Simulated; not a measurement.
Input and command of a calculation (plane waves; scalar-relativistic PAW potentials unless the input names others):

```yaml
crystal:
  lattice:
    - [4.3476778122, 0.0, 0.0]
    - [0.0, 4.3476778122, 0.0]
    - [0.0, 0.0, 3.2561742608]
  atoms:
    - { symbol: Ir, position: [0.5, 0.5, 0.5] }
    - { symbol: Ir, position: [0.0, 0.0, 0.0] }
    - { symbol: O, position: [0.6894239109, 0.6894239109, 0.0] }
    - { symbol: O, position: [0.8105760891, 0.1894239109, 0.5] }
    - { symbol: O, position: [0.3105760891, 0.3105760891, 0.0] }
    - { symbol: O, position: [0.1894239109, 0.8105760891, 0.5] }
basis:
  ecutwfc: 420
kpoints:
  mp_grid: { grid: [8, 8, 12] }
hamiltonian:
  xc: pbe
scf:
  occupations: { method: gaussian, width: 0.1 }
  max_iter: 50
output:
  forces: true
  eigenvalues: true
  stress: true
relax:
  adjacent_minimum: "off"
  f_tol: 0.008
  max_steps: 40
  cell: { stress_tol: 0.015, fix: [a, b, gamma] }
accuracy: [1, 2]
```

```bash
dft run input.yaml --threads 1 --pin off --max-ram 2560MiB --backend cpu --events-out ev --progress --plain --runs-dir out
```

Task: What will the program do with this input?

Result: The program refuses it, because of a value of the wrong type (accuracy: not typed → [1, 2]). Without that key it is accepted.

Abridged log:
```
Error: YAML parse error: error: line 31 column 11: expected string scalar
  --> <input>:31:11
   |
29 |   max_steps: 40
30 |   cell: { stress_tol: 0.015, fix: [a, b, gamma] }
31 | accuracy: [1, 2]
   |           ^ expected string scalar
```